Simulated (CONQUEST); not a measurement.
# BaSn2 (P-3m1) in CONQUEST: reference runs

Reference runs on BaSn2: the cell as given.

Everything below comes from runs of CONQUEST 1.3. Logs are shortened: lines on timing, memory, paths and dates and some standing lists are left out, and cuts for length are marked.

### 1 The crystal as given

It takes space group P-3m1 (No. 164, trigonal). Conventional cell: a = 4.652 Å, b = 4.652 Å, c = 5.546 Å, α = 90.00°, β = 90.00°, γ = 120.00°. Ba (site symmetry -3m) is surrounded by 6 Sn at 3.47 Å. Sn (site symmetry 3m) is surrounded by 3 Sn at 2.92 Å.

### 2 Single point, PBEsol

Input file Conquest_input:

```
IO.Title BaSn2
IO.Coordinates coords.dat
IO.FractionalAtomicCoords T
IO.Iprint 2
IO.Iprint_init 1
General.NumberOfSpecies 2
General.PseudopotentialType hamann
AtomMove.TypeOfRun static
AtomMove.FullStress T
Grid.GridCutoff 120
DM.SolutionMethod diagon
Diag.MPMesh T
Diag.GammaCentred T
Diag.MPMeshX 6
Diag.MPMeshY 5
Diag.MPMeshZ 4
Diag.kT 0.00183747
minE.SCTolerance 1e-6
SC.MaxIters 100
IO.AtomChargeOutput T
IO.DumpChargeDensity T
IO.DumpESPot T
%block ChemicalSpeciesLabel
1 137.330 Ba
2 118.710 Sn
%endblock
```

Input file coords.dat:

```
    8.7910059318     0.0000000000     0.0000000000
    0.0000000000    10.4804210872     0.0000000000
    0.0000000000     0.0000000000    15.2264689238
6
  0.0000000000   0.5000000000   0.0000000000 1 T T T
  0.5000000000   0.5000000000   0.5000000000 1 T T T
  0.0000000000   0.1030600000   0.6666666670 2 T T T
  0.5000000000   0.1030600000   0.1666666670 2 T T T
  0.0000000000   0.8969400000   0.3333333330 2 T T T
  0.5000000000   0.8969400000   0.8333333330 2 T T T
```

Potentials or basis: PseudoDojo NC PBEsol, DZP, grid cutoff 120 Ha.

Run with:

```bash
$ OMP_NUM_THREADS=1 Conquest
```

What it wrote:

```text
Simulation cell dimensions:     8.7910 a0 x    10.4804 a0 x    15.2265 a0

      Atomic coordinates (a0)
         Atom         X         Y         Z  Species
            1    0.0000    5.2402    0.0000        1
            2    4.3955    5.2402    7.6132        1
            3    0.0000    1.0801   10.1510        2
            4    4.3955    1.0801    2.5377        2
            5    0.0000    9.4003    5.0755        2
            6    4.3955    9.4003   12.6887        2

         Monkhorst-Pack mesh:   6 x   5 x   4 gamma-centred
        This calculation includes non-local pseudopotentials,
         with a maximum core radius of     10.78210748

    Job title: BaSn2
    Job to be run: static calculation

[... 5 lines left out ...]
      Using Fermi-Dirac smearing

    Integration grid size:     48 x   60 x   80

    Integration grid spacing:  0.183 a0 x 0.175 a0 x 0.190 a0

    Number of species:  2
    --------------------------------------------------------
    |   #  mass (au)  Charge (e)  SF Rad (a0)  NSF  Label  |
    --------------------------------------------------------
    |   1    137.330      10.000       11.039   14  Ba     |
    |   2    118.710      14.000        7.804   18  Sn     |
    --------------------------------------------------------
          SCF tolerance:                 0.00000100
          SCF iterations:               100

    LibXC version:  6. 2. 2
    Using the GGA functional Perdew, Burke & Ernzerhof SOL
    Using the GGA functional Perdew, Burke & Ernzerhof SOL

           radial cut-off to be used is taken to be max PAO cut-off radius for this species:   10.782107

           greatest ang. mom. for making density from PAOs:  2

           radial cut-off to be used is taken to be max PAO cut-off radius for this species:    7.493784

           greatest ang. mom. for making density from PAOs:  2
    Minimum blocs/proc is     3600. Maximum blocs/proc is     3600
    set_atom_dens: In set_atomic_density, electrons :      76.000000000000
 matrix_size & matrix_size_padH =          100         100

    Screened ion int: energy:    -274.155163468301 Ha

    new_SC_potl: Starting.  Tolerance:  0.10000E-05

    PulayMixSC: Starting Pulay mixing, A_up =  0.500 A_dn =  0.500
    PulayMixSC: Spin non-polarised calculation.
          Harris-Foulkes Energy            :      -370.801182025369883 Ha
          GroundState Energy (E-(1/2)TS)   :      -370.801252205677542 Ha
          Free Energy (E-TS)               :      -370.801322385985202 Ha
          DFT Total Energy                 :      -370.752504054446490 Ha
          Total number of electrons        :        76.000000000000810
    PulayMixSC: Pulay iteration     1 residual:              0.12209E-02
          Harris-Foulkes Energy            :      -370.777340892614689 Ha
          GroundState Energy (E-(1/2)TS)   :      -370.777452906763244 Ha
          Free Energy (E-TS)               :      -370.777564920911800 Ha
          DFT Total Energy                 :      -370.773780718294233 Ha
          Total number of electrons        :        76.000085094295230
    PulayMixSC: Pulay iteration     2 residual:              0.38828E-03
          Harris-Foulkes Energy            :      -370.775648490724848 Ha
          GroundState Energy (E-(1/2)TS)   :      -370.775750184164906 Ha
          Free Energy (E-TS)               :      -370.775851877605021 Ha
          DFT Total Energy                 :      -370.775105966301680 Ha
          Total number of electrons        :        76.000132167925315
    PulayMixSC: Pulay iteration     3 residual:              0.12034E-03
          Harris-Foulkes Energy            :      -370.775421294492446 Ha
          GroundState Energy (E-(1/2)TS)   :      -370.775529723322450 Ha
          Free Energy (E-TS)               :      -370.775638152152510 Ha
          DFT Total Energy                 :      -370.775420139669222 Ha
          Total number of electrons        :        76.000153783121107
    PulayMixSC: Pulay iteration     4 residual:              0.38040E-04
          Harris-Foulkes Energy            :      -370.775425147555779 Ha
          GroundState Energy (E-(1/2)TS)   :      -370.775532631320914 Ha
          Free Energy (E-TS)               :      -370.775640115086048 Ha
          DFT Total Energy                 :      -370.775424967906133 Ha
          Total number of electrons        :        76.000163827615751
    PulayMixSC: Pulay iteration     5 residual:              0.33534E-05
          Harris-Foulkes Energy            :      -370.775424546123986 Ha
          GroundState Energy (E-(1/2)TS)   :      -370.775532210708207 Ha
          Free Energy (E-TS)               :      -370.775639875292427 Ha
          DFT Total Energy                 :      -370.775424535469142 Ha
          Total number of electrons        :        76.000164035326094
    PulayMixSC: Pulay iteration     6 residual:              0.56703E-06
    PulayMixSC: Reached SCF tolerance of  0.56703E-06 after      6 iterations
      | Number of electrons      =        76.000164
      |* band energy as 2Tr[K.H] =       -58.582866174797424 Ha
      |  screened ion-ion energy =      -274.155163468301453 Ha
      |  Ha correction           =         1.896755979482565 Ha
      |  XC correction           =       -39.934150550411545 Ha
      | GS Energy as E-(1/2)TS   =      -370.775532210708207 Ha
      | Free Energy as E-TS      =      -370.775639875292427 Ha
      |* Harris-Foulkes energy   =      -370.775424546123986 Ha
      |* DFT total energy        =      -370.775424535469142 Ha
      |  estimated accuracy      =        -0.000000010654844 Ha

    force: Forces on atoms (Ha/a0)
    force:  Atom   X              Y              Z
    force:     1   0.0000000000  -0.0000000000  -0.0000000000
    force:     2   0.0000000000  -0.0000000000   0.0000000000
    force:     3  -0.0000000000   0.0019150953   0.0001976698
    force:     4  -0.0000000000   0.0019150953   0.0001976698
    force:     5  -0.0000000000  -0.0019150953  -0.0001976698
    force:     6  -0.0000000000  -0.0019150953  -0.0001976698

    force: Maximum force :        0.00191510(Ha/a0) on atom         3 in y direction
    force: Force Residual:        0.00157198 Ha/a0
    force: Total stress:         -0.52260090     0.00000000     0.00000000 GPa
                             0.00000000     0.02691174    -0.03405862
                             0.00000000    -0.03405862    -0.46690976
    force: Average pressure:      0.32086631 GPa

    force: Finished force
    get_E_and_F: Change in energy during last step of electronic optimisation:  0.60143E-06

    BIBLIOGRAPHY: Please consider citing the following references in the conquest.bib file

    CONQUEST:         Bowler2002pt, Miyazaki2004, Nakata2020
    Basis:            Bowler2019
    DM:               Bowler:2006xr
    Pseudopotentials: Hamann2013, Bowler2019
    XC references from LibXC:
```

It took 4 min on 1 thread of AMD EPYC 7R43 (Zen 3), shared host; peak memory 1.8 GiB.

What came out:

| Item | Value |
| --- | --- |
| Free energy | -10089.3191 eV |
| Pressure | 0.3 GPa |
| Largest force | 0.099 eV/Å |
| Band gap on the k mesh | none (metal or under the smearing width) |
| Mulliken charges | Ba +0.61; Sn -0.30 e |

Forces on the atoms (eV/Å):
```
Ba   0.000  0.000  0.000
Ba   0.000  0.000  0.000
Sn   0.000  0.098  0.010
Sn   0.000  0.098  0.010
Sn   0.000 -0.098 -0.010
Sn   0.000 -0.098 -0.010
```

Stress tensor (GPa, compression positive):
```
 0.52  0.00  0.00
 0.00 -0.03  0.03
 0.00  0.03  0.47
```

Levels at points of the mesh, in eV from the Fermi level:
| k point | band 35 | band 36 | band 37 | band 38 | band 39 | band 40 | band 41 | band 42 |
| --- | --- | --- | --- | --- | --- | --- | --- | --- |
| (0.00, 0.00, 0.00) | -1.41 | -1.27 | -1.27 | -0.21 | -0.06 | 0.39 | 0.97 | 1.47 |

Caveat: Mulliken charges move with the basis; the box holds several primitive cells, so bands are folded and the points are those of the box's own zone; the basis of atomic orbitals isn't converged, which shifts pressures, moduli and gaps. The run has no spin-orbit coupling, so splittings on Ba are missing.
